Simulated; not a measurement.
# TaAl3 (101): what the settings of a slab run do

Aim: change the settings of a slab run of TaAl3 (101), some on purpose to poor values, and see what happens to convergence, surface energy and work function.

Method: DFT PBE, scalar-relativistic, plane waves, PAW.

2 further runs of the same task are left out: 2 set aside as unsound or not needed.

## Step 1: The structure to begin with

Symmetry: Cm, No. 8, monoclinic system. Conventional cell: a = 9.394 Å, b = 3.859 Å, c = 24.676 Å, α = 90.00°, β = 90.00°, γ = 90.00°. Around Al (site symmetry m) lie 3 Al at 2.73 to 2.88 Å and 3 Ta at 2.88 Å. Ta (site symmetry m) is surrounded by 9 Al at 2.73 to 2.88 Å. Al (site symmetry m) has 7 Al at 2.73 to 2.88 Å and 4 Ta at 2.88 Å as nearest neighbours. Around Al (site symmetry m) lie 4 Ta at 2.73 Å and 8 Al at 2.88 Å. Al (site symmetry m) has 8 Al at 2.73 to 2.88 Å and 4 Ta at 2.88 Å as nearest neighbours. Ta (site symmetry m) is surrounded by 12 Al at 2.73 to 2.88 Å. Only part of the 12 independent sites is listed.

As a file:

```cif
data_structure
_symmetry_space_group_name_H-M 'Cm'
_symmetry_Int_Tables_number 8
_cell_length_a 9.3942
_cell_length_b 3.8592
_cell_length_c 24.6759
_cell_angle_alpha 90.000
_cell_angle_beta 90.000
_cell_angle_gamma 90.000
_cell_volume 894.60
loop_
_atom_site_label
_atom_site_type_symbol
_atom_site_symmetry_multiplicity
_atom_site_Wyckoff_symbol
_atom_site_fract_x
_atom_site_fract_y
_atom_site_fract_z
_atom_site_occupancy
Al1 Al 2 a 0.29219 0.00000 0.30394 1
Ta1 Ta 2 a 0.08438 0.50000 0.33959 1
Al2 Al 2 a 0.37657 0.50000 0.37523 1
Al3 Al 2 a 0.16876 0.00000 0.41088 1
Al4 Al 2 a 0.46095 0.00000 0.44653 1
Ta2 Ta 2 a 0.25314 0.50000 0.48218 1
Al5 Al 2 a 0.04533 0.00000 0.51782 1
Al6 Al 2 a 0.33752 0.00000 0.55347 1
Al7 Al 2 a 0.12971 0.50000 0.58912 1
Ta3 Ta 2 a 0.42190 0.50000 0.62477 1
Al8 Al 2 a 0.21409 0.00000 0.66041 1
Al9 Al 2 a 0.00628 0.50000 0.69606 1
```

It is a (101) slab, 9.7 Å thick as cut, with 15 Å of vacuum; its outer planes are Al (top) and Al (bottom), with the atoms at the bulk's places. The base run, made before with the input below, converged in 9 cycles: energy -34633.2215 eV, largest force 0.489 eV/Å, work function 3.80 eV (top face), 4.53 eV (bottom face), dipole along +c 0.074 e·Å per cell.

The input, input.yaml:

```yaml
crystal:
  lattice:
    - [3.8591726226, 0.0, 0.0]
    - [-1.9295863113, 4.6971065222, 0.0]
    - [0.0, 0.0, 24.6758763636]
  atoms:
    - { symbol: Al, position: [0.2921898138, 0.5843796277, 0.3039405729] }
    - { symbol: Ta, position: [0.5843796277, 0.1687592554, 0.3395877415] }
    - { symbol: Al, position: [0.8765694415, 0.753138883, 0.3752349101] }
    - { symbol: Al, position: [0.1687592554, 0.3375185107, 0.4108820786] }
    - { symbol: Al, position: [0.4609490692, 0.9218981384, 0.4465292472] }
    - { symbol: Ta, position: [0.753138883, 0.5062777661, 0.4821764157] }
    - { symbol: Al, position: [0.0453286969, 0.0906573938, 0.5178235843] }
    - { symbol: Al, position: [0.3375185107, 0.6750370214, 0.5534707528] }
    - { symbol: Al, position: [0.6297083246, 0.2594166491, 0.5891179214] }
    - { symbol: Ta, position: [0.9218981384, 0.8437962768, 0.6247650899] }
    - { symbol: Al, position: [0.2140879522, 0.4281759045, 0.6604122585] }
    - { symbol: Al, position: [0.5062777661, 0.0125555321, 0.6960594271] }
basis:
  ecutwfc: 420
kpoints:
  mp_grid: { grid: [10, 8, 1] }
hamiltonian:
  xc: pbe
scf:
  occupations: { method: gaussian, width: 0.1 }
output:
  forces: true
  eigenvalues: true
  write_density: true
  write_potential: true
  elf: true
  volumetric_format: npy
efield:
  axis: 3
  dipole_correction: true
  ramp_width: 0.04
```

## Step 2: Try: vacuum of 5 Å

A dipole layer in the vacuum cancels the field that periodic copies would set up if the slab's two faces differ.

The input, input.yaml:

```yaml
crystal:
  lattice:
    - [3.8591726226, 0.0, 0.0]
    - [-1.9295863113, 4.6971065222, 0.0]
    - [0.0, 0.0, 14.6758763636]
  atoms:
    - { symbol: Al, position: [0.2921898138, 0.5843796277, 0.1703475784] }
    - { symbol: Ta, position: [0.5843796277, 0.1687592554, 0.2302843824] }
    - { symbol: Al, position: [0.8765694415, 0.753138883, 0.2902211863] }
    - { symbol: Al, position: [0.1687592554, 0.3375185107, 0.3501579902] }
    - { symbol: Al, position: [0.4609490692, 0.9218981384, 0.4100947941] }
    - { symbol: Ta, position: [0.753138883, 0.5062777661, 0.470031598] }
    - { symbol: Al, position: [0.0453286969, 0.0906573938, 0.529968402] }
    - { symbol: Al, position: [0.3375185107, 0.6750370214, 0.5899052059] }
    - { symbol: Al, position: [0.6297083246, 0.2594166491, 0.6498420098] }
    - { symbol: Ta, position: [0.9218981384, 0.8437962768, 0.7097788137] }
    - { symbol: Al, position: [0.2140879522, 0.4281759045, 0.7697156176] }
    - { symbol: Al, position: [0.5062777661, 0.0125555321, 0.8296524216] }
basis:
  ecutwfc: 420
kpoints:
  mp_grid: { grid: [10, 8, 1] }
hamiltonian:
  xc: pbe
scf:
  occupations: { method: gaussian, width: 0.1 }
output:
  forces: true
  stress: true
  eigenvalues: true
efield:
  axis: 3
  dipole_correction: true
  ramp_width: 0.04
```

Started as:

```
dft run input.yaml --threads 2 --pin off --max-ram 5632MiB --backend cpu --events-out ev --progress --plain --runs-dir out
```

What it wrote, cut to the lines that bear on the results:

```text
Warning: crystal.symmetry: narrowed to the stabiliser of the k-point mesh — unitary ops 2 → 1; excluded 1 operation that carries a point of the 10×8×1 mesh (shift [0, 0, 0]) off the mesh (the run samples exactly the mesh kpoints.mp_grid names, as under crystal.symmetry.detect: false, and [...]
Warning: RAYON_NUM_THREADS=2 ignored (pool sized by the plan → 2); use --threads N
[...]
Pseudopotentials: kind: paw
Pseudopotential: Al, paw, valence charge 3, recommended cutoff 420 eV (normal), Al.paw
Pseudopotential: Ta, paw, valence charge 13, recommended cutoff 420 eV (normal), Ta.paw
Functional definition: PBE
[...]
Crystal: 12 atoms, lattice volume = 266.029 Å³
Basis set: ecut = 420 eV, 5241 PW (Γ), exchange–correlation on 54×72×200 points (8 copies of the dense FFT grid, shifted against one another)
Bands: 45, of which v1, the nominal top of the filled ones, is band 33 counted from 1 (32 counted from 0)
Symmetry: 1 space group operations
k-points: 42 of 80 (time reversal used)
[...]
SCF iter   1: F=—  HF=-34633.362746 eV  |F-HF|=—  |Δ(HF+E_count)|=         —  Δρ=6.04e-3  dr2=1.76e0  ethr=1.77e-3  p=0.031 e·Å  D=2.09e-2 V/Å  ΔV_dip=-0.31 eV  dr2_dipole=3.16e0  V_vac-E_F(+/−)=3.39/3.66 eV  ⟨swp⟩=9.0  Hψ=9361  notcnv=0
[...]
SCF iter   8: F=-34633.291965 eV  HF=-34633.291965 eV  |F-HF|=1.08e-8  |Δ(HF+E_count)|=   1.11e-7  Δρ=3.35e-6  dr2=5.40e-8  ethr=1.52e-10  p=0.070 e·Å  D=4.73e-2 V/Å  ΔV_dip=-0.69 eV  dr2_dipole=5.17e-9  V_vac-E_F(+/−)=3.39/4.04 eV  ⟨swp⟩=15.7  Hψ=10582  notcnv=0
WARN: efield: at this solve's end the planar-averaged density reaches 2.77e-2 e/Å³ inside the ramp window [0.9119, 0.0881] (bound 1e-5 e/Å³); the window's nearer edge stands 1.21 Å from this solve's nearest atom along the axis. Its work functions, free energy, forces, stress, dipole, [...]
SCF converged after 8 iterations
Free energy (F): -34633.291965 eV
[...]
E sigma→0 (E₀):  -34633.271271 eV
Entropy (-TS):   -0.041388 eV (-3.449 meV/atom)
Fermi energy:    7.165403 eV
Dipole field:    D = 0.047416 V/Å  (p = 0.069709 e·Å, saw-weighted, corrected)
Work function:   Φ+ = 3.3868 eV (in doubt: plateau slope 3.0e0 eV/Å)   Φ− = 4.0440 eV (in doubt: plateau slope 3.2e0 eV/Å)
Levels:          The Fermi level and band energies are counted from a zero that moves with the ramp; work functions are not
Vacuum region:   at the solve's end the planar-averaged density reaches 2.77e-2 e/Å³ inside the ramp window [0.9119, 0.0881] (bound 1e-5 e/Å³)
[...]
--- Forces (eV/Å), atoms counted from 1 ---
  atom   1  Al    -0.00210372    -0.09800423     0.16093208
  atom   2  Ta     0.00279756     0.25480953     0.39495761
  atom   3  Al     0.00090469     0.02134160    -0.41259588
  atom   4  Al    -0.00079947     0.02743108    -0.42943516
  atom   5  Al     0.00055977    -0.05096329    -0.12886994
  atom   6  Ta    -0.00165214    -0.16150077     0.21378617
  atom   7  Al     0.00012514    -0.04527652    -0.02340631
  atom   8  Al    -0.00042996     0.10380353     0.05391642
[...]
--- Stress (GPa, compression-positive) ---
       -2.577223       0.005971      -0.002687
        0.005971      -3.377418      -0.023124
       -0.002687      -0.023123      -0.660435
  P = ⅓ Tr σ = -2.2050 GPa (-22.050 kbar)
--- Band table (eV; the first three rows and the last of 42) ---
[...]
```

Wall time 16 s (2 threads of Intel Xeon Platinum 8375C at 2.90GHz (Ice Lake), shared host); peak memory 0.75 GiB.

This gives work function 3.39 eV (top face), 4.04 eV (bottom face); dipole along +c 0.070 e·Å per cell. The log marks the vacuum level as in doubt, so these levels are not sound.

## Step 3: Try: k mesh 15×12×1

The input, input.yaml:

```yaml
crystal:
  lattice:
    - [3.8591726226, 0.0, 0.0]
    - [-1.9295863113, 4.6971065222, 0.0]
    - [0.0, 0.0, 24.6758763636]
  atoms:
    - { symbol: Al, position: [0.2921898138, 0.5843796277, 0.3039405729] }
    - { symbol: Ta, position: [0.5843796277, 0.1687592554, 0.3395877415] }
    - { symbol: Al, position: [0.8765694415, 0.753138883, 0.3752349101] }
    - { symbol: Al, position: [0.1687592554, 0.3375185107, 0.4108820786] }
    - { symbol: Al, position: [0.4609490692, 0.9218981384, 0.4465292472] }
    - { symbol: Ta, position: [0.753138883, 0.5062777661, 0.4821764157] }
    - { symbol: Al, position: [0.0453286969, 0.0906573938, 0.5178235843] }
    - { symbol: Al, position: [0.3375185107, 0.6750370214, 0.5534707528] }
    - { symbol: Al, position: [0.6297083246, 0.2594166491, 0.5891179214] }
    - { symbol: Ta, position: [0.9218981384, 0.8437962768, 0.6247650899] }
    - { symbol: Al, position: [0.2140879522, 0.4281759045, 0.6604122585] }
    - { symbol: Al, position: [0.5062777661, 0.0125555321, 0.6960594271] }
basis:
  ecutwfc: 420
kpoints:
  mp_grid: { grid: [15, 12, 1] }
hamiltonian:
  xc: pbe
scf:
  occupations: { method: gaussian, width: 0.1 }
output:
  forces: true
  stress: true
  eigenvalues: true
efield:
  axis: 3
  dipole_correction: true
  ramp_width: 0.04
```

Started as:

```
dft run input.yaml --threads 2 --pin off --max-ram 5632MiB --backend cpu --events-out ev --progress --plain --runs-dir out
```

What it wrote, cut to the lines that bear on the results:

```text
Warning: crystal.symmetry: narrowed to the stabiliser of the k-point mesh — unitary ops 2 → 1; excluded 1 operation that carries a point of the 15×12×1 mesh (shift [0, 0, 0]) off the mesh (the run samples exactly the mesh kpoints.mp_grid names, as under crystal.symmetry.detect: false, and [...]
Warning: RAYON_NUM_THREADS=2 ignored (pool sized by the plan → 2); use --threads N
[...]
[... 4 set-up lines as earlier in the session ...]
[...]
Crystal: 12 atoms, lattice volume = 447.298 Å³
Basis set: ecut = 420 eV, 8791 PW (Γ), exchange–correlation on 54×72×360 points (8 copies of the dense FFT grid, shifted against one another)
Bands: 45, of which v1, the nominal top of the filled ones, is band 33 counted from 1 (32 counted from 0)
[... 1 set-up line as earlier in the session ...]
k-points: 91 of 180 (time reversal used)
[...]
SCF converged after 8 iterations
Free energy (F): -34633.242571 eV
[...]
E sigma→0 (E₀):  -34633.223394 eV
Entropy (-TS):   -0.038355 eV (-3.196 meV/atom)
Fermi energy:    2.592287 eV
Dipole field:    D = 0.030115 V/Å  (p = 0.074441 e·Å, saw-weighted, corrected)
Work function:   Φ+ = 3.7946 eV   Φ− = 4.5377 eV
Levels:          The Fermi level and band energies are counted from a zero that moves with the ramp; work functions are not
[...]
--- Forces (eV/Å), atoms counted from 1 ---
  atom   1  Al    -0.00019928    -0.11558757     0.25691838
  atom   2  Ta     0.00059412     0.26919834     0.40997869
  atom   3  Al    -0.00005495     0.00264171    -0.42078593
  atom   4  Al    -0.00018706     0.03447424    -0.43596237
  atom   5  Al    -0.00017054    -0.05570470    -0.12570651
  atom   6  Ta    -0.00009917    -0.15555793     0.23854140
  atom   7  Al     0.00001515    -0.05914097    -0.02760366
  atom   8  Al     0.00009679     0.11029509     0.04431469
[...]
--- Stress (GPa, compression-positive) ---
       -1.519396       0.000404       0.000173
        0.000404      -1.953294       0.002563
        0.000173       0.002563      -0.296274
  P = ⅓ Tr σ = -1.2563 GPa (-12.563 kbar)
--- Band table (eV; the first three rows and the last of 91) ---
[...]
```

Wall time 66 s (2 threads of Intel Xeon Platinum 8375C at 2.90GHz (Ice Lake), shared host); peak memory 1.6 GiB.

This gives work function 3.79 eV (top face), 4.54 eV (bottom face); dipole along +c 0.074 e·Å per cell.

## Step 4: Setting: mixing β = 0.9

Changes to input.yaml since step 3:

```diff
@@ -21,3 +21,3 @@
 kpoints:
-  mp_grid: { grid: [15, 12, 1] }
+  mp_grid: { grid: [10, 8, 1] }
 hamiltonian:
@@ -26,2 +26,4 @@
   occupations: { method: gaussian, width: 0.1 }
+  mixing: { beta: 0.9 }
+  max_iter: 62
 output:
```

Started as:

```
dft run input.yaml --threads 2 --pin off --max-ram 5632MiB --backend cpu --events-out ev --progress --plain --runs-dir out
```

What it wrote, cut to the lines that bear on the results:

```text
Warning: crystal.symmetry: narrowed to the stabiliser of the k-point mesh — unitary ops 2 → 1; excluded 1 operation that carries a point of the 10×8×1 mesh (shift [0, 0, 0]) off the mesh (the run samples exactly the mesh kpoints.mp_grid names, as under crystal.symmetry.detect: false, and [...]
Warning: RAYON_NUM_THREADS=2 ignored (pool sized by the plan → 2); use --threads N
[...]
[... 4 set-up lines as earlier in the session ...]
[...]
Crystal: 12 atoms, lattice volume = 447.298 Å³
Basis set: ecut = 420 eV, 8791 PW (Γ), exchange–correlation on 54×72×360 points (8 copies of the dense FFT grid, shifted against one another)
Bands: 45, of which v1, the nominal top of the filled ones, is band 33 counted from 1 (32 counted from 0)
[... 1 set-up line as earlier in the session ...]
k-points: 42 of 80 (time reversal used)
[...]
SCF converged after 9 iterations
Free energy (F): -34633.241568 eV
[...]
E sigma→0 (E₀):  -34633.221509 eV
Entropy (-TS):   -0.040118 eV (-3.343 meV/atom)
Fermi energy:    2.593018 eV
Dipole field:    D = 0.029778 V/Å  (p = 0.073609 e·Å, saw-weighted, corrected)
Work function:   Φ+ = 3.7983 eV   Φ− = 4.5331 eV
Levels:          The Fermi level and band energies are counted from a zero that moves with the ramp; work functions are not
[...]
--- Forces (eV/Å), atoms counted from 1 ---
  atom   1  Al    -0.00033049    -0.11072497     0.26021887
  atom   2  Ta     0.00189129     0.26468099     0.41120439
  atom   3  Al    -0.00063647    -0.00047214    -0.42240753
  atom   4  Al    -0.00058199     0.03535143    -0.44107244
  atom   5  Al     0.00071479    -0.05566992    -0.12640534
  atom   6  Ta    -0.00101673    -0.15245913     0.24001427
  atom   7  Al    -0.00017050    -0.06152178    -0.02626166
  atom   8  Al    -0.00064026     0.10963727     0.04418819
[...]
--- Stress (GPa, compression-positive) ---
       -1.513744       0.003108      -0.001468
        0.003108      -1.955024       0.002227
       -0.001468       0.002228      -0.295538
  P = ⅓ Tr σ = -1.2548 GPa (-12.548 kbar)
--- Band table (eV; the first three rows and the last of 42) ---
[...]
```

Run time: 31 s. Hardware: 2 threads of Intel Xeon Platinum 8375C at 2.90GHz (Ice Lake), shared host; peak memory 1 GiB.

From the log: work function 3.80 eV (top face), 4.53 eV (bottom face); dipole along +c 0.074 e·Å per cell.

## Step 5: Setting: field of -0.3 V/Å along c

Changes to input.yaml since step 4:

```diff
@@ -26,4 +26,3 @@
   occupations: { method: gaussian, width: 0.1 }
-  mixing: { beta: 0.9 }
-  max_iter: 62
+  max_iter: 100
 output:
@@ -36 +35,2 @@
   ramp_width: 0.04
+  amplitude: -0.3
```

Started as:

```
dft run input.yaml --threads 2 --pin off --max-ram 5632MiB --backend cpu --events-out ev --progress --plain --runs-dir out
```

What it wrote, cut to the lines that bear on the results:

```text
Warning: crystal.symmetry: narrowed to the stabiliser of the k-point mesh — unitary ops 2 → 1; excluded 1 operation that carries a point of the 10×8×1 mesh (shift [0, 0, 0]) off the mesh (the run samples exactly the mesh kpoints.mp_grid names, as under crystal.symmetry.detect: false, and [...]
Warning: RAYON_NUM_THREADS=2 ignored (pool sized by the plan → 2); use --threads N
[...]
[... 4 set-up lines as earlier in the session ...]
[...]
Crystal: 12 atoms, lattice volume = 447.298 Å³
Basis set: ecut = 420 eV, 8791 PW (Γ), exchange–correlation on 54×72×360 points (8 copies of the dense FFT grid, shifted against one another)
Bands: 45, of which v1, the nominal top of the filled ones, is band 33 counted from 1 (32 counted from 0)
[... 1 set-up line as earlier in the session ...]
k-points: 42 of 80 (time reversal used)
[...]
Free energy (F): -34633.276503 eV
[...]
E sigma→0 (E₀):  -34633.256158 eV
Entropy (-TS):   -0.040690 eV (-3.391 meV/atom)
Fermi energy:    2.587037 eV
Dipole field:    D = -0.124143 V/Å  (p = -0.306872 e·Å, saw-weighted, corrected)
Work function:   not extracted (applied field tilts the vacuum); planar V_es + V_field profile in the machine report
Levels:          The Fermi level and band energies are counted from a zero that moves with the ramp; work functions are not
[...]
--- Forces (eV/Å), atoms counted from 1 ---
  atom   1  Al     0.00001531    -0.12318206     0.25611203
  atom   2  Ta     0.00182842     0.27503899     0.41274540
  atom   3  Al    -0.00117644     0.00188105    -0.42714573
  atom   4  Al    -0.00050561     0.03385429    -0.43919673
  atom   5  Al     0.00093890    -0.05538201    -0.12450562
  atom   6  Ta    -0.00102853    -0.15097675     0.23192242
  atom   7  Al    -0.00026675    -0.06248053    -0.02252520
  atom   8  Al    -0.00068154     0.11167273     0.04775252
[...]
--- Stress (GPa, compression-positive) ---
       -1.484140       0.003376      -0.001633
        0.003376      -1.925274       0.013598
       -0.001633       0.013598      -0.267523
  P = ⅓ Tr σ = -1.2256 GPa (-12.256 kbar)
--- Band table (eV; the first three rows and the last of 42) ---
[...]
```

Run time: 76 s. Hardware: 2 threads of Intel Xeon Platinum 8375C at 2.90GHz (Ice Lake), shared host; peak memory 1.1 GiB.

[end of part 1 of 2]
